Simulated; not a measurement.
Runs of the program on Fe. The typed cell holds 1 atom: a = 2.482 Å, b = 2.514 Å, c = 2.525 Å, α = 60.17°, β = 60.18°, γ = 58.97°. This isn't the form of Fe at room conditions, which is bcc.

| level | cutoff (eV) | gap on the mesh (eV) | pressure (GPa) | moment (μB) |
| --- | --- | --- | --- | --- |
| LDA | 420 | none | -29.0 | 1.08 |
| r2SCAN | 500 | none | 20.8 | 2.74 |
| PBEsol | 420 | none | -18.6 | 1.28 |
| revPBE | 420 | none | (b) | 1.29 |
| RPBE | 420 | none | -2.8 | 1.29 |
| BLYP | 420 | none | (a) | 1.28 |

Alike in all rows: task projected density of states; potentials or basis built-in PAW; spin collinear, ferromagnetic start; cell sheared at random, sigma 0.01, atoms nudged by 0.01 Å; k mesh 7 × 7 × 7; smearing fermi-dirac 0.05 eV; the mesh is coarse, so values aren't converged.

Question: Fill in the values left out.

Answer: (a) 1.0; (b) -4.3.

Caveats: all runs use coarse meshes; the PAW data sets come from PBE, with cores solved anew for the run's functional, which leaves a small shift of forces and pressure; the pressure on the cell as given is tens of GPa (some runs); the magnetic or orbital state may not be the lowest (some runs).

A gap of «none» marks a metal or a gap under the smearing width.

Runs at the PBE level aren't shown here.

Timing: 6 timed runs behind this took 16 to 19 s of wall time each (median 18 s), on 2 threads of Arm Neoverse V1. Launch command: `dft run input.yaml --threads 2 --pin off --max-ram 5632MiB --backend cpu --events-out ev --progress --plain --runs-dir out`. The hosts were shared, so the times are rough. The program was a development build.
